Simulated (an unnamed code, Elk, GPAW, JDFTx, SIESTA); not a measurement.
## CdS: energy against volume and a worked fit

It takes space group F-43m (No. 216, cubic). The conventional cell has a = 5.833 Å, b = 5.833 Å, c = 5.833 Å, α = 90.00°, β = 90.00°, γ = 90.00°. Cd (site symmetry -43m) has 4 S at 2.53 Å as nearest neighbours. S (site symmetry -43m) has 4 Cd at 2.53 Å as nearest neighbours.

The cell was scaled at fixed shape and fractions and run with SIESTA, files PseudoDojo sr-pbe-0.4.1-standard, DZP (energy shift 0.003 Ry; two zetas on semicore shells); PBE, k mesh 8 × 8 × 8 on the cell of 2 atoms, fermi-dirac occupations of 0.05 eV, no spin polarisation, no spin-orbit coupling. Energies are those that the program minimises, any entropy of the smearing included.

```tsv
V (Å³/atom)	energy over the lowest row (meV/atom)
23.3192	63.67
23.8154	41.30
24.3115	24.22
24.8077	12.12
25.3038	4.33
25.8000	?
26.2961	0.00
```

Task: Fit the third-order Birch-Murnaghan form, give V0, B0 and B′, and predict the energy left open.

Result: With y = (V0/V)^(2/3), E = E0 + (9 V0 B0/16) [(y - 1)³ B′ + (y - 1)² (6 - 4y)]. Least squares through the rows shown give V0 = 26.1079 Å³/atom, E0 = -0.23 meV, B0 = 55.41 GPa (1 eV/Å³ = 160.218 GPa) and B′ = 4.73, with a largest miss of 0.04 meV. At V = 25.8000 the form with these constants gives 0.41 meV; the run gave 0.35 meV an atom. Other set-ups at this level, from all their volumes (Å³/atom, GPa): unnamed code, unnamed-code PAW (earlier soft set): V0 26.030, B0 53.4; Elk, all-electron APW+lo, large basis: V0 26.040, B0 53.63; GPAW, GPAW PAW data sets (gpaw-data 1.2.1): V0 25.928, B0 54.08; JDFTx, PseudoDojo-SR-PBE-0.5-standard with smoothed tails: V0 26.040, B0 53.53. Measured volume: 24.71 Å³/atom at 300 K (a printed reference work), so the fit lies +5.7 % from it. The runs are for a static lattice.

Wall time of the runs with 2 atoms in the input, where recorded: PBE equation of state in the unnamed code, 12 s on one thread. Each time covers all that its run computed. The hosts were shared, so the times are rough. The unnamed code was a development build.
